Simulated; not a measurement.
What is wrong with this input? (ZrS3)

Intended: ZrS3, PBE, plane waves and PAW. The input:

```yaml
crystal:
  lattice:
    - [2.7403347723, 0.0, 0.0]
    - [0.0, 1.9323557827, 0.0]
    - [-0.628777456, 0.0, 4.8265261527]
  atoms:
    - { symbol: Zr, position: [0.28475845, 0.75, 0.65178673] }
    - { symbol: Zr, position: [0.71524155, 0.25, 0.34821327] }
    - { symbol: S, position: [0.87426438, 0.75, 0.17590559] }
    - { symbol: S, position: [0.12573562, 0.25, 0.82409441] }
    - { symbol: S, position: [0.23786358, 0.25, 0.44720625] }
    - { symbol: S, position: [0.76213642, 0.75, 0.55279375] }
    - { symbol: S, position: [0.52338434, 0.25, 0.82381262] }
    - { symbol: S, position: [0.47661566, 0.75, 0.17618738] }
basis:
  ecutwfc: 420
kpoints:
  mp_grid: { grid: [6, 8, 4] }
hamiltonian:
  xc: pbe
scf:
  occupations: { method: gaussian, width: 0.1 }
  max_iter: 66
output:
  forces: true
  stress: true
  eigenvalues: true
```

Command:

```bash
dft run input.yaml --threads 2 --pin off --max-ram 5120MiB --backend cpu --events-out ev --progress --plain --runs-dir out
```

The program printed (HF is the Harris–Foulkes energy, dr2 the density residual in eV):

```text
Pseudopotential: Zr, paw, valence charge 12, recommended cutoff 420 eV (normal)
Pseudopotential: S, paw, valence charge 6, recommended cutoff 420 eV (normal)
Crystal: 8 atoms, lattice volume = 25.558 Å³
Basis set: ecut = 420 eV, 503 PW (Γ), exchange–correlation on 40×30×72 points (8 copies of the dense FFT grid, shifted against one another)
Bands: 38, of which v1, the nominal top of the filled ones, is band 30 counted from 1 (29 counted from 0)
Symmetry: 4 space group operations
Space group: P21/m (ITA 11), of the structure as read, at distance tolerance 2.9e-5 Å
k-points: 70 of 192
Initial density: superposition of atomic densities, corrected by the library's trained network
SCF iter   1: HF=-14011.052393 eV  Δρ=2.84e0  dr2=2.82e3
SCF iter   2: HF=-13389.419090 eV  Δρ=1.59e0  dr2=6.27e2
SCF iter   3: HF=-13225.555747 eV  Δρ=4.26e-1  dr2=9.28e1
SCF iter   4: HF=-13206.087117 eV  Δρ=1.22e-1  dr2=4.24e0
   ...
SCF iter   9: HF=-13204.825118 eV  Δρ=2.95e-4  dr2=1.91e-5
SCF iter  10: HF=-13204.825121 eV  Δρ=7.42e-5  dr2=8.36e-7
SCF iter  11: F=-13204.825121 eV  HF=-13204.825121 eV  Δρ=1.36e-5  dr2=2.32e-8
SCF 1 converged in 11 iterations: F = -13204.825121 eV  dr2 = 2.32e-8
SCF converged after 11 iterations
Free energy (F): -13204.825121 eV
E sigma→0 (E₀):  -13204.819138 eV
Entropy (-TS):   -0.011965 eV (-1.496 meV/atom)
Fermi energy:    67.727167 eV
--- Forces (eV/Å), atoms counted from 1 ---
  atom   1  Zr    -0.83432072     0.00000000   -18.57671595
  atom   2  Zr     0.83432072     0.00000000    18.57671595
  atom   3  S    255.85201950     0.00000000  -111.90895352
  atom   4  S   -255.85201950     0.00000000   111.90895352
  atom   5  S     -0.09411189     0.00000000   -86.45580184
  atom   6  S      0.09411189     0.00000000    86.45580184
  atom   7  S    254.88709683     0.00000000   108.49389149
  atom   8  S   -254.88709683     0.00000000  -108.49389149
--- Stress (GPa, compression-positive) ---
     7193.231886       0.000000      26.712553
        0.000000    5990.780180       0.000000
       26.712515       0.000000    5333.210066
  P = ⅓ Tr σ = 6172.4074 GPa (61724.074 kbar)
```

**Question.** Which fault does the input hold?
A. A cutoff meant in rydberg typed as eV
B. No spin polarisation on a magnet
C. An atom left out of the cell, with fixed occupations
D. Lattice vectors converted from bohr twice
E. Too few SCF iterations allowed

**Answer.** D. Every length is 0.529 of its true value, so the cell is crushed to 15 % of its volume. The cure is the vectors in angstrom.

Mended input, as a difference (which also takes the smearing and iteration limit of the reference run):

```diff
 crystal:
   lattice:
-    - [2.7403347723, 0.0, 0.0]
-    - [0.0, 1.9323557827, 0.0]
-    - [-0.628777456, 0.0, 4.8265261527]
+    - [5.1784842734, 0.0, 0.0]
+    - [0.0, 3.65162466, 0.0]
+    - [-1.1882176588, 0.0, 9.120816197]
 scf:
-  occupations: { method: gaussian, width: 0.1 }
-  max_iter: 66
+  occupations: { method: gaussian, width: 0.02 }
```

The mended run converges, with a gap on the mesh of 1.15 eV, a pressure of 0.97 GPa. The faulty run's energy lay 73.13 eV per atom higher.

The mended run took 27 s on 2 threads of AMD EPYC (Zen 3), with other jobs on the host, peak memory 0.67 GiB.